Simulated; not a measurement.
CaZrS3 (Pnma) from a database structure at its r2SCAN geometry, run in a plane-wave code at 3 levels of theory. (Simulation; no magnetic order is allowed.)

The PBE+SOC input:
```yaml
crystal:
  lattice:
    - [7.054840115, 0.0, 0.0]
    - [0.0, 9.622175041, 0.0]
    - [0.0, 0.0, 6.5566884928]
  atoms:
    - { symbol: Ca, position: [0.0921087885, 0.25, 0.0328110878] }
    - { symbol: Ca, position: [0.4078912115, 0.75, 0.5328110878] }
    - { symbol: Ca, position: [0.5921087885, 0.25, 0.4671889122] }
    - { symbol: Ca, position: [0.9078912115, 0.75, 0.9671889122] }
    - { symbol: Zr, position: [0.0, 0.0, 0.5] }
    - { symbol: Zr, position: [0.5, 0.0, 0.0] }
    - { symbol: Zr, position: [0.5, 0.5, 0.0] }
    - { symbol: Zr, position: [0.0, 0.5, 0.5] }
    - { symbol: S, position: [0.1904557957, 0.5636455222, 0.816884082] }
    - { symbol: S, position: [0.3095442043, 0.4363544778, 0.316884082] }
    - { symbol: S, position: [0.6904557957, 0.9363544778, 0.683115918] }
    - { symbol: S, position: [0.8095442043, 0.0636455222, 0.183115918] }
    - { symbol: S, position: [0.8095442043, 0.4363544778, 0.183115918] }
    - { symbol: S, position: [0.6904557957, 0.5636455222, 0.683115918] }
    - { symbol: S, position: [0.3095442043, 0.0636455222, 0.316884082] }
    - { symbol: S, position: [0.1904557957, 0.9363544778, 0.816884082] }
    - { symbol: S, position: [0.9649659022, 0.25, 0.6251591799] }
    - { symbol: S, position: [0.5350340978, 0.75, 0.1251591799] }
    - { symbol: S, position: [0.4649659022, 0.25, 0.8748408201] }
    - { symbol: S, position: [0.0350340978, 0.75, 0.3748408201] }
kpoints:
  mp_grid: { grid: [4, 4, 4] }
  band_path:
    path:
      - [0.0, 0.0, 0.0]
      - [0.5, 0.0, 0.0]
      - [0.5, 0.5, 0.0]
      - [0.0, 0.5, 0.0]
      - [0.0, 0.0, 0.5]
      - [0.5, 0.0, 0.5]
      - [0.5, 0.5, 0.5]
      - [0.0, 0.5, 0.5]
    npoints: 1
hamiltonian:
  xc: pbe
scf:
  occupations: { method: fermi_dirac, width: 0.02 }
  n_extra_bands: 18
magnetization:
  noncollinear: true
  spin_orbit: true
output:
  forces: true
  stress: true
  eigenvalues: true
```

Main results, then, where recorded, the levels near the gap in eV from the Fermi energy (columns number the bands from 0), one row a point of the path (Γ, X, S, Y, Z, U, R, T):
```
Crystal: 20 atoms, lattice volume = 445.087 Å³
Symmetry: 8 space group operations + 8 with time reversal
Magnetic group: BNS 62.442 (UNI 540)
```
```
Basis set: ecut = 420 eV, 8663 PW (Γ)
k-points: 27 of 64
SCF 1 converged in 9 iterations: F = -34866.592485 eV  dr2 = 8.33e-8
Free energy (F): -34866.592485 eV
Fermi energy:    7.728387 eV
--- Forces (eV/Å), atoms counted from 1 ---
  atom   1  Ca      0.00875      0.00000      0.01054
  atom   2  Ca    -0.00875      0.00000      0.01054
  atom   3  Ca      0.00875      0.00000    -0.01054
  atom   4  Ca    -0.00875      0.00000    -0.01054
  atom   5  Zr      0.00000      0.00000      0.00000
  atom   6  Zr      0.00000      0.00000      0.00000
  atom   7  Zr      0.00000      0.00000      0.00000
  atom   8  Zr      0.00000      0.00000      0.00000
  atom   9  S     -0.00110      0.00747      0.00619
  atom  10  S       0.00110    -0.00747      0.00619
  atom  11  S     -0.00110    -0.00747    -0.00619
  atom  12  S       0.00110      0.00747    -0.00619
  atom  13  S       0.00110    -0.00747    -0.00619
  atom  14  S     -0.00110      0.00747    -0.00619
  atom  15  S       0.00110      0.00747      0.00619
  atom  16  S     -0.00110    -0.00747      0.00619
  atom  17  S       0.01546      0.00000    -0.00734
  atom  18  S     -0.01546      0.00000    -0.00734
  atom  19  S       0.01546      0.00000      0.00734
  atom  20  S     -0.01546      0.00000      0.00734
--- Stress (GPa, compression-positive) ---
        0.553999       0.000000       0.000000
        0.000000       0.454806       0.000000
        0.000000       0.000000       0.538255
  P = ⅓ Tr σ = 0.5157 GPa (5.157 kbar)
```

With PBE+SOC the gap is 1.21 eV and direct, at Γ.

r2SCAN. Against the first input these blocks differ (the band path and keys that only write files left aside):
```yaml
hamiltonian:
  xc: r2scan
scf:
  occupations: { method: fixed }
  n_extra_bands: 9
```
(magnetization left out)

```
Basis set: ecut = 500 eV, 11309 PW (Γ)
k-points: 27 of 64
SCF 1 converged in 8 iterations: F = -34977.331363 eV  dr2 = 4.10e-9
Free energy (F): -34977.331363 eV
Fermi energy:    6.900800 eV
--- Forces (eV/Å), atoms counted from 1 ---
  atom   1  Ca    -0.00298      0.00000    -0.00108
  atom   2  Ca      0.00298      0.00000    -0.00108
  atom   3  Ca    -0.00298      0.00000      0.00108
  atom   4  Ca      0.00298      0.00000      0.00108
  atom   5  Zr      0.00000      0.00000      0.00000
  atom   6  Zr      0.00000      0.00000      0.00000
  atom   7  Zr      0.00000      0.00000      0.00000
  atom   8  Zr      0.00000      0.00000      0.00000
  atom   9  S     -0.00088    -0.00323      0.00353
  atom  10  S       0.00088      0.00323      0.00353
  atom  11  S     -0.00088      0.00323    -0.00353
  atom  12  S       0.00088    -0.00323    -0.00353
  atom  13  S       0.00088      0.00323    -0.00353
  atom  14  S     -0.00088    -0.00323    -0.00353
  atom  15  S       0.00088    -0.00323      0.00353
  atom  16  S     -0.00088      0.00323      0.00353
  atom  17  S     -0.00157      0.00000      0.00455
  atom  18  S       0.00157      0.00000      0.00455
  atom  19  S     -0.00157      0.00000    -0.00455
  atom  20  S       0.00157      0.00000    -0.00455
--- Stress (GPa, compression-positive) ---
        0.026784       0.000000       0.000000
        0.000000       0.013956       0.000000
        0.000000       0.000000       0.008099
  P = ⅓ Tr σ = 0.0163 GPa (0.163 kbar)
```
```tsv
band_76	band_77	band_78	band_79	band_80	band_81	band_82
-0.391	-0.163	-0.125	0.000	1.546	1.596	1.634
-0.622	-0.622	-0.509	-0.509	2.429	2.429	2.489
-0.473	-0.473	-0.473	-0.473	2.614	2.614	2.614
-0.408	-0.408	-0.388	-0.388	1.673	1.673	2.219
-0.654	-0.654	-0.626	-0.626	2.341	2.341	2.459
-0.559	-0.559	-0.260	-0.260	1.598	1.598	2.141
-0.615	-0.615	-0.615	-0.615	2.170	2.170	2.170
-0.492	-0.492	-0.404	-0.404	2.467	2.467	2.542
```

The r2SCAN gap is direct at Γ: 1.55 eV. The mean stress is close to zero (0.02 GPa).

PBE0. Against the first input these blocks differ (the band path and keys that only write files left aside):
```yaml
kpoints:
  mp_grid: { grid: [2, 2, 2] }
hamiltonian:
  xc: pbe0
scf:
  occupations: { method: fixed }
  n_extra_bands: 9
```
(magnetization left out)

```
Basis set: ecut = 420 eV, 8663 PW (Γ)
k-points: 8
SCF 1 stopped early in 4 iterations: F = -34862.715152 eV  dr2 = 8.07e-5
Exchange kernel: α = 0.2500, full range, Wigner–Seitz truncation, v(0) = 7883.4987 eV·Å³, q-mesh 2×2×2
SCF 2 stopped early in 8 iterations: F = -34885.673478 eV  dr2 = 2.76e-6
hybrid outer 1: dexx = +1.578e-1 eV, tail = 1.73e-4 eV
SCF 3 converged in 5 iterations: F = -34885.673669 eV  dr2 = 2.82e-9
hybrid outer 2: dexx = +9.714e-6 eV, tail = 6.66e-8 eV, Δε = 1.92e-3 eV, ΔF = 1.32e-3 eV/Å
Free energy (F): -34885.673671 eV
Fermi energy:    6.234098 eV
--- Forces (eV/Å), atoms counted from 1 ---
  atom   1  Ca    -0.02845      0.00000      0.00702
  atom   2  Ca      0.02845      0.00000      0.00702
  atom   3  Ca    -0.02845      0.00000    -0.00702
  atom   4  Ca      0.02845      0.00000    -0.00702
  atom   5  Zr      0.00000      0.00000      0.00000
  atom   6  Zr      0.00000      0.00000      0.00000
  atom   7  Zr      0.00000      0.00000      0.00000
  atom   8  Zr      0.00000      0.00000      0.00000
  atom   9  S       0.00809    -0.01376    -0.03780
  atom  10  S     -0.00809      0.01376    -0.03780
  atom  11  S       0.00809      0.01376      0.03780
  atom  12  S     -0.00809    -0.01376      0.03780
  atom  13  S     -0.00809      0.01376      0.03780
  atom  14  S       0.00809    -0.01376      0.03780
  atom  15  S     -0.00809    -0.01376    -0.03780
  atom  16  S       0.00809      0.01376    -0.03780
  atom  17  S       0.01654      0.00000    -0.06931
  atom  18  S     -0.01654      0.00000    -0.06931
  atom  19  S       0.01654      0.00000      0.06931
  atom  20  S     -0.01654      0.00000      0.06931
--- Stress (GPa, compression-positive) ---
       -0.437858       0.000000       0.000000
        0.000000      -0.542453       0.000000
        0.000000       0.000000      -0.504848
  P = ⅓ Tr σ = -0.4951 GPa (-4.951 kbar)
```
```tsv
band_76	band_77	band_78	band_79	band_80	band_81	band_82
-0.429	-0.196	-0.149	0.000	2.690	2.746	2.829
-0.716	-0.716	-0.558	-0.558	3.646	3.646	3.736
-0.547	-0.547	-0.547	-0.547	3.849	3.849	3.849
-0.459	-0.459	-0.431	-0.431	2.866	2.866	3.423
-0.710	-0.710	-0.708	-0.708	3.574	3.574	3.684
-0.622	-0.622	-0.285	-0.285	2.742	2.742	3.354
-0.710	-0.710	-0.710	-0.710	3.368	3.368	3.368
-0.575	-0.575	-0.460	-0.460	3.719	3.719	3.788
```

PBE0 gives a direct gap of 2.69 eV at Γ. With the atoms held, the mean pressure is -0.5 GPa (compression positive). (The program warns that its thresholds are loose for a hybrid's stress.)

Small level splittings and stresses of the hybrids carry the error of their coarser meshes.

Totals of different functionals, or with and without spin-orbit coupling, can't be compared.

Only the levels marked +SOC include spin-orbit coupling.

Cost: 6 timed runs behind this (inputs of 20 atoms) needed 14 to 94 s of wall time each (median 22 s), on one NVIDIA H100 GPU, with 2 threads of AMD EPYC 7R13 (Zen 3). Of these: PBE band structure, 14 s; PBE relaxation, 18 s; r2SCAN single point, 25 s; r2SCAN relaxation, 26 s; PBE0 single point, 94 s. Each time covers all that its run computed. The hosts were shared, and the program was a development build.
